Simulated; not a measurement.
# ZnS: how the free axis answers a strain

ZnS, P6_3mc, a = 3.807 Å, c = 6.245 Å. The compound has several low-lying forms, and this is one of them. The program: r2SCAN, PAW, 500 eV, Γ-centred 6×6×4 mesh on 4 atoms, Gaussian smearing 0.02 eV; no spin polarisation. Series: biaxial strain in the a-b plane, c and atoms relaxed; x is the strain in per cent. y is the change of c in per cent of 6.245 Å.

```
x (%) y (%)
 -3.0      ?
 -2.0   1.20
 -1.0   0.59
  0.0   0.00
  1.0  -0.59
  2.0  -1.16
  3.0  -1.72
```

**Question.** Fit y = c1 x + c2 x² to the other rows, say what c1 measures, and predict the missing y.

**Answer.** Least squares on the rows shown. y = −0.5895 x + 0.005179 x². With no stress along c, c1 = −2C13/C33 = -0.590. At x = -3.0 the fit asked for gives 1.82 %. The run gave 1.83 %, so the fit is 0.01 % too low, a small miss on the scale of the series.

Cost: 14 of the runs behind this (inputs of 4 atoms) took 10 to 47 s of wall time each (median 19 s), on one thread of Arm Neoverse V1 or Arm Neoverse V2. The hosts were shared, and the program was a development build.
